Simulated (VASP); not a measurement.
# HfB (Fm-3m) in VASP: notebook

The runs below take HfB through single point, with PBE.

Everything below comes from runs of VASP 6.6.1. Logs are shortened: lines on timing, memory, paths and dates and some standing lists are left out, and cuts for length are marked.

### 1 Starting point

The structure is cubic, space group Fm-3m (No. 225). Conventional cell: a = 4.620 Å, b = 4.620 Å, c = 4.620 Å, α = 90.00°, β = 90.00°, γ = 90.00°. Hf (site symmetry m-3m) has 6 B at 2.31 Å as nearest neighbours. Around B (site symmetry m-3m) lie 6 Hf at 2.31 Å.

### 2 Single point, PBE

File INCAR:

```
SYSTEM = HfB
  PREC = Accurate
  ENCUT = 520
  EDIFF = 1E-5
  ISMEAR = 0
  SIGMA = 0.2
  LREAL = .FALSE.
  LASPH = .TRUE.
  NELM = 100
  ALGO = Normal
  ISIF = 2
  LWAVE = .FALSE.
  LCHARG = .FALSE.
  GGA = PE
  ADDGRID = .FALSE.
```

File KPOINTS:

```
Automatic mesh
0
G
  15 15 15
  0 0 0
```

File POSCAR:

```
HfB
1.0
    0.0000000000      2.3100000000      2.3100000000
    2.3100000000      0.0000000000      2.3100000000
    2.3100000000      2.3100000000      0.0000000000
Hf B
1 1
Direct
    0.5151560000      0.4972490000      0.5170180000
   -0.0078840000     -0.0130770000      0.0248910000
```

Potentials or basis: VASP PAW PBE potentials, release 64 (Hf_pv, B_s).

The run is started by

```sh
$ cat potpaw_PBE.64/Hf_pv/POTCAR potpaw_PBE.64/B_s/POTCAR > POTCAR
$ mpirun -np 1 vasp_std > vasp.out
```

OUTCAR:

```text
SYSTEM = HfB
   PREC = Accurate
   ENCUT = 520
   EDIFF = 1E-5
   ISMEAR = 0
   LREAL = .FALSE.
   LASPH = .TRUE.
   NELM = 100
   ISIF = 2
   GGA = PE

 Found   1688 irreducible k-points:

 Following reciprocal coordinates:
            Coordinates               Weight
  0.000000  0.000000  0.000000      1.000000
  0.066667  0.000000  0.000000      2.000000
  0.000000  0.066667  0.000000      2.000000
  0.000000  0.000000  0.066667      2.000000
  0.066667  0.066667  0.066667      2.000000
  0.133333  0.000000  0.000000      2.000000
   k-points           NKPTS =   1688   k-points in BZ     NKDIM =   1688   number of bands    NBANDS=     10
   number of dos      NEDOS =    301   number of ions     NIONS =      2
   total plane-waves  NPLWV =  13824
   dimension x,y,z NGX =    24 NGY =   24 NGZ =   24
   dimension x,y,z NGXF=    48 NGYF=   48 NGZF=   48
   ions per type =               1   1
   NGX,Y,Z   is equivalent  to a cutoff of  12.21, 12.21, 12.21 a.u.
   NGXF,Y,Z  is equivalent  to a cutoff of  24.43, 24.43, 24.43 a.u.
 SYSTEM =  HfB
   PREC   = accura    normal or accurate (medium, high low for compatibility)
   ISTART =      0    job   : 0-new  1-cont  2-samecut
   ICHARG =      2    charge: 1-file 2-atom 10-const
   ISPIN  =      1    spin polarized calculation?
   LNONCOLLINEAR =      F non collinear calculations
   LSORBIT =      F    spin-orbit coupling
   LASPH  =      T    aspherical Exc in radial PAW
   ENCUT  =  520.0 eV  38.22 Ry    6.18 a.u.   6.07  6.07  6.07*2*pi/ulx,y,z
   NELM   =    100;   NELMIN=  2; NELMDL= -5     # of ELM steps
   EDIFF  = 0.1E-04   stopping-criterion for ELM
   LREAL  =      F    real-space projection
   EDIFFG = 0.1E-03   stopping-criterion for IOM
   NSW    =      0    number of steps for IOM
   IBRION =     -1    ionic relax: 0-MD 1-quasi-New 2-CG
   NFREE  =      0    steps in history (QN), initial steepest desc. (CG)
   ISIF   =      2    stress and relaxation
   ISYM   =      2    0-nonsym 1-usesym 2-fastsym
   POTIM  = 0.5000    time-step for ionic-motion
   TEBEG  =    0.0;   TEEND  =   0.0 temperature during run
   PSTRESS=    0.0 pullay stress
   NELECT =      13.0000    total number of electrons
   NUPDOWN=      -1.0000    fix difference up-down
   EMIN   =  10.00;   EMAX   =-10.00  energy-range for DOS
   EFERMI =   0.00;   METHOD = LEGACY
   ISMEAR =     0;   SIGMA  =   0.20  broadening in eV -4-tet -1-fermi 0-gaus
   EFERMI_NEDOS =   21; number of points for ismear=-14 and -15
   IALGO  =     38    algorithm
   IMIX   =      4    mixing-type and parameters
     AMIX     =   0.40;   BMIX     =  1.00
     AMIX_MAG =   1.60;   BMIX_MAG =  1.00
  volume/ion in A,a.u.               =      12.33        83.18
  Fermi-wavevector in a.u.,A,eV,Ry     =   1.322617  2.499383 23.800871  1.749315
  Thomas-Fermi vector in A             =   2.452285
   LORBIT       =      0    0 simple, 1 ext, 2 COOP (PROOUT), +10 PAW based schemes
   GGA     = PE    functional components
   LHFCALC =     F    Hartree Fock is set to
   AEXX    =    0.0000 exact exchange contribution
   IVDW    =     0    specifies the selected vdW correction
   LEPSILON=     F    determine dielectric tensor
   LRPA    =     F    only Hartree local field effects (RPA)
 non-spin polarized calculation
 Gauss-broadening in eV      SIGMA  =   0.20
  energy-cutoff  :      520.00
  volume of cell :       24.65
 maximum number of plane-waves:       680
   NGX = 13   NGY = 13   NGZ = 13

 number of electron      13.0000000 magnetization

 Free energy of the ion-electron system (eV)
  ---------------------------------------------------
  ext. energy  EPLUGINS =         0.00000000
  ---------------------------------------------------
  free energy    TOTEN  =       -17.11986858 eV

  energy without entropy =      -17.10029034  energy(sigma->0) =      -17.11007946

 E-fermi :   5.7549     XC(G=0): -12.2651

 val. band max:        5.7542532606   @ k =  -0.0667   0.1333   0.3333
 cond. band min:       5.7561095834   @ k =   0.2667  -0.0667   0.0667
 fundamental gap:      0.0018563229
 Fermi energy:         5.7549044600

 k-point     1 :       0.0000    0.0000    0.0000
  band No.  band energies     occupation
      1     -22.5766      2.00000
      2     -22.5700      2.00000
      3     -22.5684      2.00000
      4      -3.8396      2.00000
      5       7.7806      0.00000
      6       7.7937      0.00000
      7       7.9320      0.00000
      8       9.1567      0.00000
      9       9.6608      0.00000
     10       9.8565      0.00000

 k-point     2 :       0.0667    0.0000    0.0000
  band No.  band energies     occupation
      1     -22.6057      2.00000
      2     -22.5776      2.00000
      3     -22.5724      2.00000
      4      -3.7101      2.00000
      5       7.3279      0.00000
      6       7.7055      0.00000
      7       7.8413      0.00000
      8       8.6900      0.00000
      9       8.9264      0.00000
     10       9.9890      0.00000

 k-point     3 :       0.0000    0.0667    0.0000
  band No.  band energies     occupation
      1     -22.6064      2.00000
      2     -22.5768      2.00000
      3     -22.5726      2.00000
      4      -3.7100      2.00000
      5       7.3167      0.00000
      6       7.7125      0.00000
      7       7.8483      0.00000
      8       8.7574      0.00000
      9       8.9059      0.00000
     10       9.8946      0.00000

 k-point     4 :       0.0000    0.0000    0.0667
  band No.  band energies     occupation
      1     -22.6065      2.00000
      2     -22.5767      2.00000
      3     -22.5726      2.00000
      4      -3.7100      2.00000
      5       7.3158      0.00000
      6       7.7124      0.00000
      7       7.8491      0.00000
      8       8.7768      0.00000
      9       8.8910      0.00000
     10       9.8863      0.00000

 k-point     5 :       0.0667    0.0667    0.0667
  band No.  band energies     occupation
      1     -22.6056      2.00000
      2     -22.5776      2.00000
      3     -22.5725      2.00000
      4      -3.7102      2.00000
      5       7.3320      0.00000
      6       7.7017      0.00000
      7       7.8385      0.00000
      8       8.6894      0.00000
      9       8.9133      0.00000
     10      10.0209      0.00000

 k-point     6 :       0.1333    0.0000    0.0000
  band No.  band energies     occupation
      1     -22.7000      2.00000
      2     -22.5875      2.00000
      3     -22.5821      2.00000
      4      -3.3340      2.00000
      5       6.4297      0.00000
      6       7.0826      0.00000
      7       7.1519      0.00000
      8       8.7174      0.00000
      9       8.8003      0.00000
     10      10.3442      0.00000

 [... further k-points ...]

------------------------ aborting loop because EDIFF is reached ----------------------------------------

  FORCE on cell =-STRESS in cart. coord.  units (eV):
  Direction    XX          YY          ZZ          XY          YZ          ZX
  --------------------------------------------------------------------------------------
  -------------------------------------------------------------------------------------
  Total        4.6815894      4.7444366      4.9914650     -0.0042940     -0.0587028     -0.0094896
  in kB      304.2551711    308.3395942    324.3938998     -0.2790647     -3.8150809     -0.6167252
  external PRESSURE =     312.3295550 kB  Pullay stress =       0.0000000 kB

 VOLUME and BASIS-vectors are now :
 -----------------------------------------------------------------------------
  energy-cutoff  :      520.00
  volume of cell :       24.65
      direct lattice vectors                 reciprocal lattice vectors
     0.000000000  2.310000000  2.310000000    -0.216450216  0.216450216  0.216450216
     2.310000000  0.000000000  2.310000000     0.216450216 -0.216450216  0.216450216
     2.310000000  2.310000000  0.000000000     0.216450216  0.216450216 -0.216450216

 POSITION                                       TOTAL-FORCE (eV/Angst)
 -----------------------------------------------------------------------------------
      2.34296      2.38432      2.33866        -0.064236     -0.399831     -0.901990
      2.33729      2.34929      4.57158         0.064236      0.399831      0.901990
 -----------------------------------------------------------------------------------
    total drift:                                0.000029     -0.000001     -0.000023

  FREE ENERGIE OF THE ION-ELECTRON SYSTEM (eV)
  ---------------------------------------------------
  free  energy   TOTEN  =       -17.1198685807 eV

  energy  without entropy=      -17.1002903352  energy(sigma->0) =      -17.11007946
```

OSZICAR:

```text
N       E                     dE             d eps       ncg     rms          rms(c)
DAV:   1     0.710885046267E+01    0.71089E+01   -0.71076E+03 49152   0.137E+03
DAV:   2    -0.180277803268E+02   -0.25137E+02   -0.23828E+02 52098   0.313E+02
DAV:   3    -0.188013631950E+02   -0.77358E+00   -0.75553E+00 54468   0.356E+01
DAV:   4    -0.188071941117E+02   -0.58309E-02   -0.57945E-02 51034   0.194E+00
DAV:   5    -0.188072626498E+02   -0.68538E-04   -0.68460E-04 53056   0.187E-01    0.665E+01
DAV:   6    -0.171921794690E+02    0.16151E+01   -0.54720E+00 55392   0.381E+01    0.423E+01
DAV:   7    -0.171475928952E+02    0.44587E-01   -0.93615E-01 58178   0.114E+01    0.956E+00
DAV:   8    -0.171198617005E+02    0.27731E-01   -0.12902E-01 55874   0.549E+00    0.774E-01
DAV:   9    -0.171198625897E+02   -0.88918E-06   -0.19892E-03 37884   0.430E-01    0.208E-01
DAV:  10    -0.171198685807E+02   -0.59910E-05   -0.90460E-05 55576   0.165E-01
   1 F= -.17119869E+02 E0= -.17110079E+02  d E =-.195782E-01
```

stdout:

```text
POSCAR found type information on POSCAR HfB
 POSCAR found :  2 types and       2 ions
 scaLAPACK will be used
 LDA part: xc-table for (Slater+PW92), standard interpolation
 POSCAR, INCAR and KPOINTS ok, starting setup
 FFT: planning ... GRIDC
 FFT: planning ... GRID_SOFT
 FFT: planning ... GRID
 WAVECAR not read
 entering main loop
```

Run time: 83 s. Hardware: 1 thread of Intel Xeon 6975P-C (Granite Rapids), shared host; peak memory 0.59 GiB.

These settings aren't checked as converged: the numbers below hold their error.

What came out:

* Free energy: -17.1199 eV
* Pressure: 31.2 GPa
* Largest force: 0.989 eV/Å
* Band gap on the k mesh: none (metal or under the smearing width)

### 3 Single point, PBE

Changes to INCAR since step 2:

```diff
@@ -2,4 +2,4 @@
   PREC = Accurate
-  ENCUT = 520
-  EDIFF = 1E-5
+  ENCUT = 650
+  EDIFF = 1E-7
   ISMEAR = 0
```

KPOINTS is that of step 2.

File POSCAR:

```
HfB
1.0
    0.0000000000      2.3100000000      2.3100000000
    2.3100000000      0.0000000000      2.3100000000
    2.3100000000      2.3100000000      0.0000000000
Hf B
1 1
Direct
    0.5000000000      0.5000000000      0.5000000000
    0.0000000000      0.0000000000      0.0000000000
```

Potentials or basis: VASP PAW PBE potentials, release 64 (Hf_pv, B_s).

The run is started by

```sh
$ cat potpaw_PBE.64/Hf_pv/POTCAR potpaw_PBE.64/B_s/POTCAR > POTCAR
$ mpirun -np 1 vasp_std > vasp.out
```

It took 18 s on 1 thread of Intel Xeon 6975P-C (Granite Rapids), shared host; peak memory 0.19 GiB.

These settings aren't checked as converged: the numbers below hold their error.

What came out:

```yaml
Free_energy: -17.1624 eV
Pressure: 30.8 GPa
Band_gap_on_the_k_mesh: none (metal or under the smearing width)
```

Caveat: the pressure on the cell as given is tens of GPa.

### 4 The reference run

An earlier run on the cell as given: functional PBE; potentials or basis VASP PAW PBE potentials, release 64 (Hf_pv, B); cutoff 520 eV; k mesh 10 × 10 × 10; occupations fermi-dirac, width 0.05 eV; no spin polarisation.

- Pressure: 30.5 GPa
- Band gap on the k mesh: none (metal or under the smearing width)
